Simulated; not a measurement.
Ni3Se2:

```
CELL_PARAMETERS angstrom
3.01509 1.74076 2.42004
-3.01509 1.74076 2.42004
0.00000 -3.48153 2.42004
ATOMIC_POSITIONS crystal
Se 0.75000 0.75000 0.75000
Se 0.25000 0.25000 0.25000
Ni 0.25000 0.75000 0.50000
Ni 0.75000 0.50000 0.25000
Ni 0.50000 0.25000 0.75000
```

Base run:

| Quantity | Value |
| --- | --- |
| Program | unnamed code |
| Functional | r2SCAN |
| Potentials or basis | built-in PAW |
| Cutoff | 500 eV (not typed: the program's choice for these potentials) |
| k mesh | 6 × 6 × 6 |
| Occupations | fermi-dirac, width 0.05 eV |
| Spin | collinear spin, ferromagnetic start |
| Starting moments | [0.0, 0.0, 1.0, 1.0, 1.0] μB |

Its results: band gap on the k mesh none (metal or under the smearing width); pressure -1.9 GPa; net moment 0.00 μB per cell; largest force 0.297 eV/Å.

Problem. The run is repeated on the same cell with these changes: hubbard terms from none to Ni d U = 3 eV; hubbard projectors from none to ortho-atomic (the default). What comes out?

Solution. Band gap on the k mesh none (metal or under the smearing width); pressure 10.7 GPa; net moment 1.18 μB per cell; site moments Se +0.04; Ni +0.91, -0.76 μB; largest force 0.937 eV/Å.

Caveats: the magnetic or orbital state may not be the lowest; the cell's inner coordinates are idealised or old, which leaves forces on the atoms; the PAW data sets come from PBE, with cores solved anew for the run's functional, which leaves a small shift of forces and pressure; the starting moments weren't kept; the density of states is complete only up to the lowest level of the last band computed (some runs).

Cost: of two timed runs behind this (inputs of 5 atoms), the shorter took 57 s of wall time and the longer 7.1 min, on 2 threads of Intel Xeon 6975P-C (Granite Rapids). For example: r2SCAN band structure, 57 s. Launch command: `dft run input.yaml --threads 2 --pin off --max-ram 5632MiB --backend cpu --events-out ev --progress --plain --runs-dir out`. The hosts were shared with other jobs. The program was a development build.
